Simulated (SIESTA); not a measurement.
Runs of SIESTA 5.4.2 on LuBi2ClO4. The structure is tetragonal, space group P4/mmm (No. 123). Conventional cell: a = 3.823 Å, b = 3.823 Å, c = 8.856 Å, α = 90.00°, β = 90.00°, γ = 90.00°. Around Bi (site symmetry 4mm) lie 4 O at 2.23 Å. Around Lu (site symmetry 4/mmm) lie 8 O at 2.34 Å. Cl (site symmetry 4/mmm) is surrounded by 8 Bi at 3.33 Å and 8 O at 3.63 Å and 4 Cl at 3.82 Å. O (site symmetry 2mm) is surrounded by 2 Bi at 2.23 Å and 2 Lu at 2.34 Å. 

| task | level | potentials or basis | k mesh | gap on the mesh (eV) | pressure (GPa) | V0 of scaled cells (Å³/atom) | B0 (GPa) | largest force (eV/Å) |
| --- | --- | --- | --- | --- | --- | --- | --- | --- |
| band structure | PBEsol | PseudoDojo 0.4 standard (PBEsol files), DZP (energy shift 0.003 Ry; two zetas on semicore shells) | 7 × 7 × 3 | 1.12 | 1.9 | - | - | 0.75 |
| equation of state | LDA | PseudoDojo 0.4 standard (PBE and LDA files), DZP (energy shift 0.003 Ry; two zetas on semicore shells) | 5 × 5 × 2 | - | - | 15.92 | (b) | - |
| band structure | LDA | PseudoDojo 0.4 standard (PBE and LDA files), DZP (energy shift 0.003 Ry; two zetas on semicore shells) | 7 × 7 × 3 | 1.04 | (a) | - | - | 0.49 |
| equation of state | PBEsol | PseudoDojo 0.4 standard (PBEsol files), DZP (energy shift 0.003 Ry; two zetas on semicore shells) | 5 × 5 × 2 | - | - | 16.42 | 125 | - |

Alike in all rows: no spin polarisation; cell as given; smearing fermi-dirac 0.05 eV; grid cutoff 800 Ry; energy shift 0.003 Ry.

Problem. Estimate the missing entries.

Solution. (a) -2.1; (b) 136.

Caveats: the basis of atomic orbitals isn't converged, which shifts pressures, moduli and gaps; spin-orbit coupling is left out, which as a rule narrows the gap of such compounds by several tenths of an eV (some runs); the mesh misses the band edges, which the band path finds closer together (some runs); the potentials were made for another functional, which shifts forces and pressure (some runs); the cell was scaled at fixed shape and fractional positions, which overstates the stiffness of a crystal with free parameters, most of all of layers and chains (some runs); spin-orbit coupling is left out, which moves the levels of the heavy elements (some runs).

A k mesh can miss the band edges, and the runs leave out spin-orbit coupling on Bi, Lu.

Not every run made on this cell is shown here.

Wall times with 8 atoms in the input: LDA band structure, 3.2 min; PBEsol band structure, 3.4 min; LDA equation of state, 21 min; PBEsol equation of state, 23 min. They ran on one thread of Arm Neoverse V2 or Intel Xeon 6975P-C (Granite Rapids). Each time covers all that its run computed. The hosts were shared with other jobs, which can slow a run.
